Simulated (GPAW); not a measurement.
Runs of GPAW 26.7.0 on TiSe2. It takes space group P-3m1 (No. 164, trigonal). Conventional cell: a = 3.536 Å, b = 3.536 Å, c = 6.004 Å, α = 90.00°, β = 90.00°, γ = 120.00°. Se (site symmetry 3m) has 3 Ti at 2.55 Å as nearest neighbours. Ti (site symmetry -3m) is surrounded by 6 Se at 2.55 Å. 

| task | level | potentials or basis | spin | cell | k mesh | optimizer | fmax | max steps | band path | band points | gap on the mesh (eV) | pressure (GPa) | relaxed volume (Å³/atom) | largest force (eV/Å) |
| --- | --- | --- | --- | --- | --- | --- | --- | --- | --- | --- | --- | --- | --- | --- |
| relaxation of cell and atoms | mBEEF | GPAW PAW data sets (gpaw-data 1.2.1), pw | off | relaxed | 6 × 6 × 3 | BFGS | 0.05 eV/Å | 60 | - | - | none | -0.1 | 24.64 | 0.04 |
| band structure | BP86 | PAW data sets generated in the run's folder for this functional, pw | SOC, no magnetisation | as given | 6 × 6 × 3 | - | - | - | GMKGALHA,LM,KH | 60 | - | 1.9 | - | 0.11 |
| band structure | SOGGA | PAW data sets generated in the run's folder for this functional, pw | SOC, no magnetisation | as given | 6 × 6 × 3 | - | - | - | GMKGALHA,LM,KH | 60 | - | (a) | - | (b) |
| relaxation of cell and atoms | PBEsol | PAW data sets generated in the run's folder for this functional, pw | off | relaxed | 6 × 6 × 3 | BFGS | 0.02 eV/Å | 100 | - | - | none | -0.1 | 20.64 | 0.01 |

Alike in all rows: cutoff (eV) 600; smearing fermi-dirac 0.05 eV.

Q: Fill in the values left out.

A: (a) -2.5; (b) 0.05.

Caveats: the real-space grid changes only in steps as the cell moves (some runs); spin-orbit coupling was added after a scalar SCF, so levels and gaps hold it while energy, forces, pressure and moments don't (some runs); this program's spin-orbit splittings come out too wide for heavy elements (some runs); the PAW data sets were made with another functional, which shifts forces and pressure a little (some runs); the volume moved by +14 % from the deposited cell, more than functionals usually miss (some runs); this functional lacks dispersion, which binds the layers, so the pressure and a relaxed spacing across them are unreliable (some runs).

A k mesh can miss the band edges, and rows without SOC leave out spin-orbit coupling on Se.

A gap of «none» marks a metal or a gap under the smearing width.

Wall time of the runs with 3 atoms in the input: SOGGA band structure, 52 s; BP86 band structure, 55 s; PBEsol cell relaxation, 2.8 min; mBEEF cell relaxation, 19 min. They ran on one thread of Arm Neoverse V1. Each time covers all that its run computed. The hosts were shared with other jobs, which can slow a run.
